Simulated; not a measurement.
# EuAgP: all-electron results

```yaml
crystal:
  lattice:
    - [4.39500, 0.00000, 0.00000]
    - [-2.19750, 3.80618, 0.00000]
    - [0.00000, 0.00000, 8.05700]
  atoms:
    - { symbol: Eu, position: [0.00000, 0.00000, 0.00000] }
    - { symbol: Eu, position: [0.00000, 0.00000, 0.50000] }
    - { symbol: Ag, position: [0.33333, 0.66667, 0.75000] }
    - { symbol: Ag, position: [0.66667, 0.33333, 0.25000] }
    - { symbol: P, position: [0.33333, 0.66667, 0.25000] }
    - { symbol: P, position: [0.66667, 0.33333, 0.75000] }
```

Atoms are numbered in the order listed.

The cell is COD entry 7209335, as deposited and not checked against the literature; nothing was relaxed.

Where the f shell is localised, expect the real compound to differ from this run without U.

The magnetic state is the one reached from the start moments; no search over orders was made, so it needn't be the ground state.

Spin–orbit coupling is left out, though it moves levels of the heavy atoms by tenths of an eV or more.

Methods: DFT, PBE, all-electron LAPW, scalar-relativistic; DFT, PBE, PAW with the program's default frozen-core files, scalar-relativistic.

For LAPW: a Γ-centred 7×7×4 k mesh, Fermi–Dirac smearing of 0.05 eV, basis error target 1 meV/atom, spin-polarised from start moments Eu1 7, Eu2 7 μB. PAW takes a cutoff of 420 eV at this cell. The runs share mesh, smearing and spin set-up. Values come from LAPW unless marked.

* Pressure at this cell: -0.45 GPa
* Band gap: none at this level of theory (metallic, semimetallic, or a small gap that the functional closes)
* Stress xx, yy, zz (compression positive): -0.42, -0.42, -0.51 GPa
* Moment of the cell: 14.00 μB
* Moments in the spheres: Eu1 6.87, Ag3 0.02, P5 -0.05 μB
* Density of states at the Fermi level (0.2 eV bin): 0.94 states/eV per cell
* Löwdin charges (with 0.29 e of the cell spilling out of the atomic basis, so their sizes and signs hang on that basis): Eu1 0.02, Ag3 0.67, P5 -0.54 e
* Bader charges (from the PAW run): Eu1 +1.36, Ag3 -0.26, P5 -1.10 e
* Volume per atom: 22.46 Å³

Of two timed runs behind this (inputs of 6 atoms), the shorter took 54 s of wall time and the longer 2.3 min, on 2 threads (processor not recorded). The program was a development build.
